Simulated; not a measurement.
CaF2: the effect of functional

Crystal: CaF2.

```
CELL_PARAMETERS angstrom
3.79892 0.00000 0.00000
0.00000 3.79892 0.00000
0.00000 0.00000 3.06267
ATOMIC_POSITIONS crystal
Ca 0.00000 0.00000 0.50000
F 0.50000 0.00000 0.00000
F 0.00000 0.50000 0.00000
```

The cell comes from a database or a generator and needn't be the stable form of this composition.

The cell isn't the ideal one: volume scaled by 1.04.

Alike in all runs:

```yaml
Program: an electronic-structure code
Task: single point
Potentials_or_basis: built-in PAW
k_mesh: 7 × 7 × 9
Occupations: fermi-dirac, width 0.05 eV
Spin: no spin polarisation
```

```csv
functional,cutoff,gap on the mesh (eV),pressure (GPa)
r2SCAN,500 eV (not typed: the program's choice for these potentials),5.85,-5.9
LDA,420 eV (not typed: the program's choice for these potentials),?,?
PBEsol,420 eV (not typed: the program's choice for these potentials),5.10,-6.2
```

Task: What does the run with functional LDA give?

Result: gap on the mesh 4.96 eV; pressure -10.2 GPa.

Caveats: odd divisions of the mesh miss points on the zone boundary, where band edges often lie, so the gap on the mesh can be too wide; the PAW data sets come from PBE, with cores solved anew for the run's functional, which leaves a small shift of forces and pressure.

A k mesh can miss the band edges.

Wall time of the runs with 3 atoms in the input: PBEsol single point, 2 s; LDA single point, 2.1 s; r2SCAN single point, 4.8 s. They ran on one thread of Intel Xeon at 2.3 GHz. The times give a sense of scale, and aren't a controlled comparison. The hosts were shared, so the times are rough. The program was a development build.
